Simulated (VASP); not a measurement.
# TlCl: G0W0 on PBE, by tags set and frequency points

TlCl, Pm-3m (no. 221), 2 atoms in the cell. PBE, GW; PAW potentials Tl_d_GW, Cl_GW (PBE set).

| Tags set | Frequency points | Quasiparticle gap on the mesh (eV) | Gap of the starting point on the mesh (eV) | Quasiparticle gap at the zone centre (eV) | Starting gap at the zone centre (eV) | Correction of the gap between the band edges on the mesh (eV) | Time (s) |
|---|---|---|---|---|---|---|---|
| NOMEGA = 48, OMEGAMAX left out | 48 | 3.79 | 2.08 | 11.42 | 9.33 | 1.72 | 44 |
| NOMEGA = 48, OMEGAMAX = 30 | 48 | 3.25 | 2.08 | 10.57 | 9.33 | 1.17 | 42 |
| NOMEGA = 96, OMEGAMAX left out | 96 | 3.36 | 2.08 | 10.76 | 9.33 | 1.29 | 45 |
| NOMEGA = 96, OMEGAMAX = 30 | 96 | 3.18 | 2.08 | 10.47 | 9.33 | 1.10 | 44 |
| NOMEGA = 96, OMEGAMAX = 20 | 96 | 3.17 | 2.08 | 10.45 | 9.33 | 1.09 | 44 |
| NOMEGA = 96, OMEGAMAX = 60 | 96 | 3.25 | 2.08 | 10.57 | 9.33 | 1.17 | 43 |
| NOMEGA = 200, OMEGAMAX left out | 200 | 3.21 | 2.08 | 10.51 | 9.33 | 1.13 | 48 |
| NOMEGA = 200, OMEGAMAX = 30 | 200 | 3.16 | 2.08 | 10.44 | 9.33 | 1.09 | 46 |

Limits: spin-orbit coupling is left out, which can change the gap by several tenths of an eV or more with Tl; the gaps are those between levels on the mesh, so a band edge that lies off it isn't seen.

## Input of the first row

INCAR.step1:
```
SYSTEM = TlCl
PREC = Accurate ; ENCUT = 300
ISMEAR = 0 ; SIGMA = 0.05
LASPH = .True. ; LREAL = .False.
GGA = PE ; ALGO = Normal
EDIFF = 1E-8 ; NELM = 150
LWAVE = .True. ; LCHARG = .False.
KPAR = 4
```

INCAR.step2, as INCAR.step1 but for:
```
- ALGO = Normal
- NELM = 150
+ ALGO = Exact
+ NELM = 1
+ ISTART = 1
+ NBANDS = 200
+ LOPTICS = .True.
```

INCAR.step3:
```
SYSTEM = TlCl
PREC = Accurate ; ENCUT = 300
ISMEAR = 0 ; SIGMA = 0.05
LASPH = .True. ; LREAL = .False.
GGA = PE ; ALGO = EVGW0
NBANDS = 200 ; NBANDSGW = 15
ENCUTGW = 130 ; NOMEGA = 48
PRECFOCK = Fast ; ISTART = 1
LWAVE = .False. ; LCHARG = .False.
NELMGW = 1 ; KPAR = 4
```

KPOINTS:
```
k-points
0
Gamma
  4 4 4
```

POSCAR:
```
TlCl
1.0
    3.8340000000      0.0000000000      0.0000000000
    0.0000000000      3.8340000000      0.0000000000
    0.0000000000      0.0000000000      3.8340000000
Tl Cl
1 1
Direct
    0.0000000000      0.0000000000      0.0000000000
    0.5000000000      0.5000000000      0.5000000000
```

Commands (each step's output is kept before the next begins):
```
cat potpaw_PBE.64/Tl_d_GW/POTCAR potpaw_PBE.64/Cl_GW/POTCAR > POTCAR
cp INCAR.step1 INCAR
mpirun -np 4 vasp_std > vasp.out
cp INCAR.step2 INCAR
mpirun -np 4 vasp_std > vasp.out
cp INCAR.step3 INCAR
mpirun -np 4 vasp_std > vasp.out
```

Changes of the last row against the first:
```
(step 3)
- NOMEGA = 48
+ NOMEGA = 200
+ OMEGAMAX = 30
```

VASP 6.6.1 took 44 s on 4 cores (Intel Xeon 6975P-C (Granite Rapids)), a shared host.
